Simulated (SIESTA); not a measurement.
The system is ThIr2.

```xyz
6
Lattice="0.0000 3.8210 3.8210 3.8210 0.0000 3.8210 3.8210 3.8210 0.0000" Properties=species:S:1:pos:R:3 pbc="T T T"
Th    5.7315    5.7315    5.7315
Th    3.8210    3.8210    3.8210
Ir    2.8658    0.9553    2.8658
Ir    2.8658    2.8658    0.9553
Ir    0.9553    2.8658    2.8658
Ir    0.9553    0.9553    0.9553
```

* Program: SIESTA 5.4.2
* Task: relaxation of cell and atoms
* Functional: revPBE
* Potentials or basis: PseudoDojo 0.4 standard with unnamed-code NC actinides (PBE files)
* Basis: DZP (energy shift 0.003 Ry; two zetas on semicore shells)
* Grid cutoff: 800 Ry
* Energy shift: 0.003 Ry
* k mesh: 6 × 6 × 6
* Occupations: fermi-dirac, width 0.05 eV
* Spin: no spin polarisation

At the start: pressure 21.4 GPa; volume 18.60 Å³/atom.

**Question.** Where does the relaxation end?

**Answer.** Over 4 steps the energy falls by 102.5 meV/atom and the volume is 20.24 Å³/atom (+8.8 %); space group Fd-3m (No. 227, to 0.05 Å).

The path:
| step | energy change (eV) | largest force (eV/Å) | pressure (GPa) | volume (Å³) |
| --- | --- | --- | --- | --- |
| 1 | 0.0000 | 0.0000 | 21.38 | 111.57 |
| 2 | -0.4181 | 0.0000 | 11.68 | 115.73 |
| 3 | -0.6150 | 0.0001 | 0.21 | 121.31 |
| 4 | -0.6150 | 0.0000 | 0.00 | 121.44 |

Final structure:
```xyz
6
Lattice="0.0000 3.9305 3.9305 3.9305 0.0000 3.9305 3.9305 3.9305 0.0000" Properties=species:S:1:pos:R:3 pbc="T T T"
Th    5.8957    5.8957    5.8957
Th    3.9305    3.9305    3.9305
Ir    2.9479    0.9826    2.9479
Ir    2.9479    2.9479    0.9826
Ir    0.9826    2.9479    2.9479
Ir    0.9826    0.9826    0.9826
```

Caveat: short orbitals over semicore shells can move pressures by several GPa; the potentials were made for another functional, which shifts forces and pressure; the basis of atomic orbitals isn't converged, which shifts pressures, moduli and gaps.

Timing: the revPBE cell relaxation behind this (6 atoms in its input) took 16 min (wall time) on one thread of Arm Neoverse V1. The command was `siesta ThIr2.fdf > ThIr2.out 2>&1`. The host was shared with other jobs, which can slow a run.
